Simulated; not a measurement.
MoP$_{2}$ (Cmc2_1), a sublattice moved along a line

Computed with an electronic-structure code, DFT PBEsol, scalar-relativistic, plane waves, PAW. Settings: plane waves to 420 eV, k-mesh 16×16×10 (Γ-centred), Gaussian smearing 0.15 eV. No spin polarisation. Energies are free energies at this smearing, counted from the undisturbed cell; pressure is positive in compression.

The starting cell (relaxed at this level; it needn't be the usual structure):

```
Mo P
1.0
     1.56197   -5.56966    0.00000
     1.56197    5.56966    0.00000
     0.00000    0.00000    4.95324
Mo P
2 4
Direct
  0.90678 0.09322 0.49768
  0.09322 0.90678 0.99768
  0.56990 0.43010 0.37992
  0.43010 0.56990 0.87992
  0.29680 0.70320 0.19740
  0.70320 0.29680 0.69740
```

Every Mo atom is moved by x along the Cartesian unit vector (-1.000, 0.000, 0.000); the cell and all other atoms stay fixed. The cell is metallic on the mesh throughout.

| x (Å) | ΔE (meV/cell) | force along x on the moved atoms (eV/Å) | pressure (GPa) |
| --- | --- | --- | --- |
| -0.2000 | 585.1 | 5.77 | 3.2 |
| -0.1000 | 147.7 | 2.95 | 0.8 |
| 0.0000 | 0.0 | 0.00 | 0.0 |
| 0.0500 | 37.0 | -1.48 | 0.2 |
| 0.1500 | 331.1 | -4.38 | 1.8 |
| 0.1750 | 449.4 | -5.08 | 2.5 |

By symmetry 0.2000 repeats -0.2000, -0.1500 repeats 0.1500, 0.1000 repeats -0.1000, -0.0500 repeats 0.0500 in energy, with the opposite slope along the path.

Cost: 6 runs of about 4.6 core-minutes in all, on AMD EPYC 9R45 (Zen 5) (shared hosts).